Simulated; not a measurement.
**SbPb: what symmetry allows forces and stress to be**

```xyz
2
Lattice="0.0632 3.3099 3.2642 3.2480 0.0632 3.2642 3.3112 3.3732 0.0000" Properties=species:S:1:pos:R:3 pbc="T T T"
Sb    3.3376    3.6344    3.2642
Pb   -0.0264   -0.2613    0.0000
```

These are results of DFT PBE, scalar-relativistic, plane waves, PAW, not measurements.

Cutoff 420 eV; k points 10×10×10 on the computed 2-atom cell (Γ-centred); Gaussian smearing, width 0.10 eV; no spin polarisation.

This distorted cell has space group Cm, with 2 operations.

Task: Without a calculation: in which directions can each atom feel a force?

Result: A force must be left unchanged by every operation that keeps its atom in place, so it lies in the space that those operations leave fixed. Atoms that the group maps onto each other feel forces of one size.
```tsv
atom	site symmetry	operations at the site	equivalent to atom	allowed force (Cartesian)
Sb1	m	2	1	in the plane normal to (0.00, 0.00, 1.00)
Pb2	m	2	2	in the plane normal to (0.00, 0.00, 1.00)
```

That leaves 4 independent force components of 6, tied by 2 conditions that the forces sum to zero, so 2 remain. A relaxation in this cell that keeps the symmetry moves the atoms in these directions alone.

Task: And the stress tensor?

Result: It must be invariant under the point group, which leaves 4 independent components: yz, xz vanish.

Task: Do the computed values obey this?

Result: Yes. Forces (eV/Å):
```
Sb1  0.030 -1.309  0.000
Pb2 -0.030  1.309  0.000
```

Stress (GPa, compression positive, xx yy zz yz xz xy): -3.58 7.73 -3.95 0.00 0.00 0.16. The program imposes the same operations on density, forces and stress, so this confirms the analysis and is no independent test of the calculation.

Spin–orbit coupling is left out, which can shift energies with elements as heavy as these.

Time and hardware: the PBE single point behind this (2 atoms in its input) needed 90 s of wall time on one thread (processor not recorded). Command: `dft run input.yaml --threads 1 --pin off --max-ram 1331MiB --backend cpu --events-out ev --progress --plain --runs-dir out`. The program was a development build.
